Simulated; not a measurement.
Space group R3m:H (No. 160). a = 4.057 Å, b = 4.057 Å, c = 19.872 Å, α = 90.00°, β = 90.00°, γ = 120.00°
```
atom site symmetry x y z
  Al    3a        3m  0.0000  0.0000  0.0003
  Ga    3a        3m  0.3333  0.6667  0.1665
  As    3a        3m  0.6667  0.3333  0.2087
  As    3a        3m  0.3333  0.6667  0.0412
```

Equation of state of this AlGaAs$_{2}$ structure (not necessarily the ground state), with shape and atoms relaxed at each volume where symmetry leaves them free. Computed with DFT PBE, scalar-relativistic, plane waves, PAW.

Cutoff 420 eV; k points 12×12×12 on the computed 4-atom cell (Γ-centred); Gaussian smearing, width 0.02 eV; no spin polarisation.

| V (Å³/atom) | E − E(largest V) (meV/atom) | P (GPa) | gap on mesh (eV) |
| --- | --- | --- | --- |
| 22.190 | 3.85 | 4.56 | 1.05 |
| 22.898 | -10.70 | 2.09 | 0.87 |
| 23.607 | -15.21 | 0.00 | 0.68 |
| 24.315 | -11.21 | -1.77 | 0.50 |
| 25.023 | 0.00 | -3.26 | 0.33 |

Fit a third-order Birch–Murnaghan equation to E(V).

V0 = 23.61 Å³/atom, B0 = 64 GPa, B0' = 4.5.

Time and hardware: 5 of the runs behind this (inputs of 4 atoms) took 58 s to 2.3 min of wall time each (median 1.9 min), on 1 to 4 threads of Arm Neoverse V2 or Intel Xeon Platinum 8259CL (Skylake/Cascade Lake). The hosts were shared, and the program was a development build.
